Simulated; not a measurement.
## Cost of a DFT run on LiCaGaF6

```yaml
crystal:
  lattice:
    - [5.1702053602, 0.0, 0.0]
    - [-2.5851026801, 4.4775291847, 0.0]
    - [0.0, 0.0, 9.878085]
  atoms:
    - { symbol: Li, position: [0.3333333333, 0.6666666667, 0.25] }
    - { symbol: Li, position: [0.6666666667, 0.3333333333, 0.75] }
    - { symbol: Ca, position: [0.0, 0.0, 0.0] }
    - { symbol: Ca, position: [0.0, 0.0, 0.5] }
    - { symbol: Ga, position: [0.6666666667, 0.3333333333, 0.25] }
    - { symbol: Ga, position: [0.3333333333, 0.6666666667, 0.75] }
    - { symbol: F, position: [0.9809093333, 0.3470376667, 0.140286] }
    - { symbol: F, position: [0.0190906667, 0.3661283333, 0.640286] }
    - { symbol: F, position: [0.6338716667, 0.6529623333, 0.640286] }
    - { symbol: F, position: [0.3470376667, 0.9809093333, 0.640286] }
    - { symbol: F, position: [0.6529623333, 0.0190906667, 0.359714] }
    - { symbol: F, position: [0.6529623333, 0.6338716667, 0.140286] }
    - { symbol: F, position: [0.3661283333, 0.0190906667, 0.140286] }
    - { symbol: F, position: [0.3661283333, 0.3470376667, 0.359714] }
    - { symbol: F, position: [0.3470376667, 0.3661283333, 0.859714] }
    - { symbol: F, position: [0.9809093333, 0.6338716667, 0.359714] }
    - { symbol: F, position: [0.0190906667, 0.6529623333, 0.859714] }
    - { symbol: F, position: [0.6338716667, 0.9809093333, 0.859714] }
kpoints:
  mp_grid: { grid: [5, 5, 2] }
scf:
  occupations: { method: fermi_dirac, width: 0.02 }
hamiltonian:
  xc: r2scan
  pseudopotentials: { kind: paw }
output:
  forces: true
  stress: true
  populations: true
  efg:
    quadrupole_moments_barn: { Li: -0.0401, Ca: -0.0408, Ga: 0.107 }
    contact_densities: true
  write_density: true
  write_potential: true
  elf: true
  volumetric_format: npy
```

```sh
dft run input.yaml --threads 1 --pin off --max-ram 2560MiB --backend cpu --events-out ev --progress --plain --runs-dir out
```

It runs on 1 thread of Arm Neoverse V1 (aarch64; 8 cores open to the job, memory cap 2.5 GiB, no GPU), a shared host with a load of 0.6 a core.

Question: How much time and memory should be set aside?

Answer: About 46 s of wall time (46 s of CPU time) and 1.1 GiB. The run holds 136 valence electrons in 86 bands, about 5845 plane waves a k-point and 10 irreducible k-points, and took 7 SCF iterations. Times on a shared host vary by tens of per cent.
